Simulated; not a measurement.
# WN: levels along high-symmetry lines

```
CELL_PARAMETERS angstrom
2.89000 0.00000 0.00000
-1.44500 2.50281 0.00000
0.00000 0.00000 2.83000
ATOMIC_POSITIONS crystal
W 0.33333 0.66667 0.50000
N 0.00000 0.00000 0.00000
```

Atoms are numbered in the order listed.

The geometry is COD entry 1539264, unchecked; take it as a test cell.

Spin polarisation is left out, and whether a magnetic state lies lower isn't shown here.

Spin–orbit coupling is left out, though it moves levels of the heavy atoms by tenths of an eV or more.

Theory: DFT, r2SCAN, all-electron LAPW, scalar-relativistic.

Settings: a Γ-centred 16×16×14 k mesh, Fermi–Dirac smearing of 0.03 eV, basis error target 1 meV/atom, no spin polarisation.

Points in fractions of the reciprocal vectors of this cell: Γ (0, 0, 0), M (0.5, 0, 0), K (0.333, 0.333, 0), A (0, 0, 0.5), L (0.5, 0, 0.5), H (0.333, 0.333, 0.5). The path joins them by straight lines in the order Γ–M–K–Γ–A–L–H–A–L; legs that retrace an earlier one aren't tabulated. Energies are in eV from the Fermi level.

Q: Is there a gap?

A: none: with an odd electron count and no spin polarisation the bands can't all be full, a metal in this set-up (spin order or a larger cell could open a gap).

Q: List the levels between -8 and 1.5 eV at the symmetry points.

A: 
Γ: -6.76 (×2), -6.65, -4.73, 1.07
M: -7.33, -5.84, -5.09, 0.58
K: -7.84, -7.29, -2.03, -1.21, -0.69, 0.51
A: -5.84 (×2), -2.46 (×2), 0.37, 1.41 (×2)
L: -7.92, -2.44
H: -5.96, -2.67

Run time: the run behind this (2 atoms in its input) took 70 s of wall time on one thread (processor not recorded). The command was `dft run input.yaml --threads 1 --pin off --max-ram 2048MiB --backend cpu --events-out ev --progress --plain --runs-dir out`. The program was a development build.
